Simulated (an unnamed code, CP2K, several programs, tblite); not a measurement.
Energy against volume for RbScS2 (from a published structure), at fixed shape and fractional coordinates, computed by several methods (PBE and r2SCAN, where shown, with plane waves in the unnamed code); the cell shown is that of r2SCAN. With free coordinates or axes held, a curve is too stiff, and on another method's shape its minimum isn't the method's own volume. Space group R-3m (No. 166), trigonal; a = 3.851 Å, c = 22.752 Å in the conventional setting, 24.35 Å³ an atom. Rb is surrounded by 6 S at 3.27 Å; Sc is surrounded by 6 S at 2.62 Å; S is surrounded by 3 Sc at 2.62 Å and 3 Rb at 3.27 Å. Computed at 0 K without zero-point motion; spin polarisation is off. Energies count from each curve's lowest point; fits are third-order Birch-Murnaghan.

```cif
data_structure
_symmetry_space_group_name_H-M 'R-3m:H'
_symmetry_Int_Tables_number 166
_cell_length_a 3.8510
_cell_length_b 3.8510
_cell_length_c 22.7524
_cell_angle_alpha 90.000
_cell_angle_beta 90.000
_cell_angle_gamma 120.000
_cell_volume 292.21
loop_
_atom_site_label
_atom_site_type_symbol
_atom_site_symmetry_multiplicity
_atom_site_Wyckoff_symbol
_atom_site_fract_x
_atom_site_fract_y
_atom_site_fract_z
_atom_site_occupancy
Rb1 Rb 3 a 0.00000 0.00000 0.00000 1
Sc1 Sc 3 b 0.66667 0.33333 0.83333 1
S1 S 6 c 0.33333 0.66667 0.89444 1
```

PBE/SZV (CP2K), on the shape of the cell shown:
```
V (Å³/atom)  E (meV/atom)
     21.429         35.32
     22.890          0.00
     24.351          9.57
     25.812         50.49
     27.273        113.16
```
V₀ = 23.24 Å³ an atom and B₀ = 71 GPa.

Q: PBE/DZVP (CP2K), on the shape of the cell shown, gives

| V (Å³/atom) | E (meV/atom) |
| --- | --- |
| 21.429 | 87.31 |
| 22.890 | 21.35 |
| 24.351 | 0.00 |
| 25.812 | 11.23 |
| 27.273 | 46.21 |

What equilibrium volume and bulk modulus follow?

A: V₀ = 24.51 Å³ an atom and B₀ = 57 GPa.

Q: PBE, on the shape of its own relaxed cell, gives
```
V (Å³/atom)  E (meV/atom)
     23.169         17.11
     23.909          4.06
     24.648          0.00
     25.388          3.64
     26.127         13.85
```
What equilibrium volume and bulk modulus follow?

A: V₀ = 24.65 Å³ an atom and B₀ = 55 GPa.

r2SCAN, on the shape of its own relaxed cell:

| V (Å³/atom) | E (meV/atom) |
| --- | --- |
| 22.890 | 18.49 |
| 23.620 | 4.39 |
| 24.351 | 0.00 |
| 25.081 | 3.92 |
| 25.812 | 14.96 |

V₀ = 24.35 Å³ an atom and B₀ = 61 GPa.

GFN2-xTB (tblite), on the shape of the cell shown, as a cluster of 108 atoms at the zone centre:
```
V (Å³/atom)  E (meV/atom)
     21.429        188.55
     22.890        103.89
     24.351         49.95
     25.812         17.45
     27.273          0.00
```
This method gives a far smaller gap than DFT, or none.
The lowest point is an end point, so the minimum isn't bracketed.

Wall times, where recorded: PBE single point in the unnamed code (5 runs, 4 atoms), 1.8 to 2 s each on 2 threads; r2SCAN single point in the unnamed code (5 runs, 4 atoms), 5.1 to 5.7 s each on 2 threads. They ran on Arm Neoverse V1. The times give a sense of scale, and aren't a controlled comparison. The hosts were shared with other jobs. The unnamed code was a development build.
